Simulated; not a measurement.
**Pb under changes of volume**

One of the cells (31.034 Å³/atom); the others are scaled copies at fixed shape and fractional positions:

```
Pb
1.0
    -1.97966    1.97966    1.97966
     1.97966   -1.97966    1.97966
     1.97966    1.97966   -1.97966
Pb
1
Direct
  0.00000 0.00000 0.00000
```

This isn't the form of Pb at room conditions, which is fcc.

| Quantity | Value |
| --- | --- |
| Program | unnamed code |
| Functional | r2SCAN |
| Potentials or basis | all-electron LAPW, scalar-relativistic |
| Cutoff | 163 eV (chosen from the basis error) |
| Basis error allowed | 0.001 eV/atom |
| k mesh | 9 × 9 × 9 |
| Occupations | fermi-dirac, width 0.05 eV |
| Spin | no spin polarisation |

```tsv
volume (Å³/atom)	energy over the lowest point (meV/atom)	pressure (GPa)
29.172	11.89	2.7
29.792	3.79	1.5
30.413	0.00	0.5
31.034	?	?
31.654	3.63	-1.2
32.275	10.12	-1.9
32.896	19.14	-2.5
```

**Question.** What does the run at 31.034 Å³/atom give?

**Answer.** Energy over the lowest point 0.10 meV/atom; pressure -0.4 GPa.

Worked out: A Birch-Murnaghan fit of order 3 (a polynomial in V^(-2/3)) to the other rows has its minimum at 30.70 Å³/atom with B0 = V·E''(V) = 46 GPa and B' = 5.6. It gives 0.14 meV/atom at 31.034 Å³/atom, against the run's 0.10, and -dE/dV = -0.5 GPa, against -0.4.

Energies are extrapolated to zero smearing.

Run times: 7 timed runs behind this (r2SCAN single point) took 4.5 to 4.6 s of wall time each (median 4.5 s), on one thread of Arm Neoverse V2. Launch command: `dft run input.yaml --threads 1 --pin off --max-ram 3072MiB --backend cpu --events-out ev --progress --plain --runs-dir out`. The hosts were shared, so the times are rough. The program was a development build.
